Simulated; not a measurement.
Crystal: KCo2Se2.

```
Se Co K
1.0
    -1.94881    1.94881    6.67027
     1.94881   -1.94881    6.67027
     1.94881    1.94881   -6.67027
Se Co K
2 2 1
Direct
  0.65093 0.65093 0.00000
  0.34907 0.34907 0.00000
  0.75000 0.25000 0.50000
  0.25000 0.75000 0.50000
  0.00000 0.00000 0.00000
```

The cell comes from a database or a generator and needn't be the stable form of this composition.

| Property | Result |
| --- | --- |
| Program | unnamed code |
| Task | single point |
| Functional | PBE |
| Potentials or basis | built-in PAW |
| Cutoff | 420 eV (not typed: the program's choice for these potentials) |
| k mesh | 10 × 10 × 10 |
| Occupations | fermi-dirac, width 0.05 eV |
| Spin | collinear spin, ferromagnetic start |
| Starting moments | [0.0, 0.0, 2.0, 2.0, 0.0] μB |

On this cell: pressure -0.5 GPa; largest force 0.073 eV/Å; net moment 2.12 μB per cell; site moments Se +0.04; Co +0.94; K +0.02 μB; band gap on the k mesh none (metal or under the smearing width).

The same run follows on a disturbed copy (atoms moved at random, drawn with an rms of 0.05 Å):

```
Se Co K
1.0
    -1.94881    1.94881    6.67027
     1.94881   -1.94881    6.67027
     1.94881    1.94881   -6.67027
Se Co K
2 2 1
Direct
  0.64428 0.64544 0.98888
  0.35190 0.34453 0.99346
  0.74992 0.25666 0.50686
  0.25646 0.74973 0.50479
  0.00008 0.99723 0.00049
```

What changes?

The energy (extrapolated to zero smearing) moves by +5.0 meV/atom; pressure -0.9 GPa; largest force 0.443 eV/Å; net moment 2.18 μB per cell; site moments Se +0.04; Co +0.97; K +0.02 μB; band gap on the k mesh none (metal or under the smearing width).

Forces on the atoms (eV/Å):
```
Se   0.289  0.294  0.162
Se   0.184  0.012 -0.350
Co  -0.329  0.005  0.106
Co  -0.119 -0.290  0.035
K   -0.025 -0.022  0.046
```

Stress tensor (GPa, compression positive):
```
-0.80 -0.03 -0.23
-0.03 -0.98 -0.53
-0.23 -0.53 -0.91
```

Cost: of two timed runs behind this (PBE single point; inputs of 5 atoms), the shorter took 32 s of wall time and the longer 4.8 min, on 2 threads of Intel Xeon at 2.6 GHz (Ice Lake). Launch command: `dft run input.yaml --threads 2 --pin off --max-ram 5120MiB --backend cpu --events-out ev --progress --plain --runs-dir out`. The hosts were shared, so the times are rough. The program was a development build.
